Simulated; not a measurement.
A (010) slab of TiAl₂ (Cmmm (No. 65)), 6 planes, outer planes TiAl (top) and Al (bottom), with 12 atoms (Ti4Al8) in a surface cell of A = 15.764 Å², as cut from the bulk:

```
CELL_PARAMETERS angstrom
3.93327 0.00000 0.00000
0.00000 4.00775 0.00000
0.00000 0.00000 25.25392
ATOMIC_POSITIONS crystal
Al 0.50000 0.00000 0.29698
Al 0.00000 0.50000 0.29698
Ti 0.00000 0.00000 0.37204
Al 0.50000 0.50000 0.38017
Al 0.00000 0.50000 0.45435
Ti 0.50000 0.00000 0.46247
Al 0.00000 0.00000 0.53753
Al 0.50000 0.50000 0.53753
Ti 0.50000 0.00000 0.61259
Al 0.00000 0.50000 0.62071
Al 0.50000 0.50000 0.69489
Ti 0.00000 0.00000 0.70302
```

Theory: DFT PBE, scalar-relativistic, plane waves, PAW. Settings: cutoff 420 eV, Γ-centred mesh 9×9×1 on the computed 12-atom cell, Gaussian smearing of 0.10 eV; no spin polarisation. A dipole correction removes the field between periodic images along c.

Against the same 12 atoms in the bulk, the slab as cut lies 3.420 eV higher and the relaxed slab 3.333 eV higher.

**Question.** Work out the surface energy before and after relaxation.

**Answer.** The slab has two faces, so γ = (E_slab − N·E_bulk)/(2A), the mean of both. As cut: 3.420/(2 × 15.764) = 0.1085 eV/Å², and 1 eV/Å² = 16.02 J/m², so γ = 1.74 J/m². Relaxed: 3.333/(2 × 15.764) = 0.1057 eV/Å² = 1.69 J/m². Relaxation recovers 3 % of the cost of cutting.

**Question.** What is the ideal work of this cut, per area?

**Answer.** Griffith's ideal work is 2γ: 3.48 J/m² if the new faces stay rigid, 3.39 J/m² if they relax. Other cuts parallel to this plane can cost less. One thickness was run, 6 planes, so γ can still shift with it.

Wall times, where recorded: PBE single point (2 runs, 6 to 12 atoms), 51 s to 2.7 min each; PBE cell relaxation (6 atoms), 4.3 min; PBE relaxation (12 atoms), 8.6 min. They ran on one thread of Intel Xeon at 2.5 GHz (Skylake/Cascade Lake). Launch command: `dft run input.yaml --threads 1 --pin off --max-ram 2560MiB --backend cpu --events-out ev --progress --plain --runs-dir out`. Each time covers all that its run computed. The hosts were shared with other jobs. The program was a development build.
